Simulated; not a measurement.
# CsHgCl₃: how the free axis answers a strain

CsHgCl₃, Pm-3m, a = 5.269 Å. The structure is a COD entry; whether it is the stable form wasn't checked. The program: PBEsol, PAW, 420 eV, Γ-centred 8×8×8 mesh on 5 atoms, Gaussian smearing 0.10 eV; no spin polarisation. Series: uniaxial strain along c, with a, b and atoms relaxed; x is the strain in per cent. y is the change of a in per cent of 5.269 Å.

```tsv
x (%)	y (%)
-4.5	1.45
-3.0	0.94
-1.5	0.45
0.0	0.00
1.5	?
3.0	-0.87
4.5	-1.23
```

Problem. Fit y = c1 x + c2 x² to the other rows, say what c1 measures, and predict the missing y.

Solution. Least squares on the rows shown. y = −0.2987 x + 0.005155 x². So −c1 = 0.299 is Poisson's ratio for this pair of axes. At x = 1.5 the fit asked for gives -0.44 %. The run gave -0.46 %, so the fit is 0.02 % too high, within twice the rms miss on the fitted rows (0.01 %).

Spin–orbit coupling is left out, which can shift energies with elements as heavy as these.

Symmetry holds off the tilts and polar distortions that many cubic perovskites undergo.

Wall-clock times with 5 atoms in the input, where recorded: PBEsol single point, 11 s on one thread of Arm Neoverse V1; PBEsol cell relaxation (6 runs), 46 to 55 s each on one thread of Intel Xeon Platinum 8488C (Sapphire Rapids). Each time covers all that its run computed. The hosts were shared, and the program was a development build.
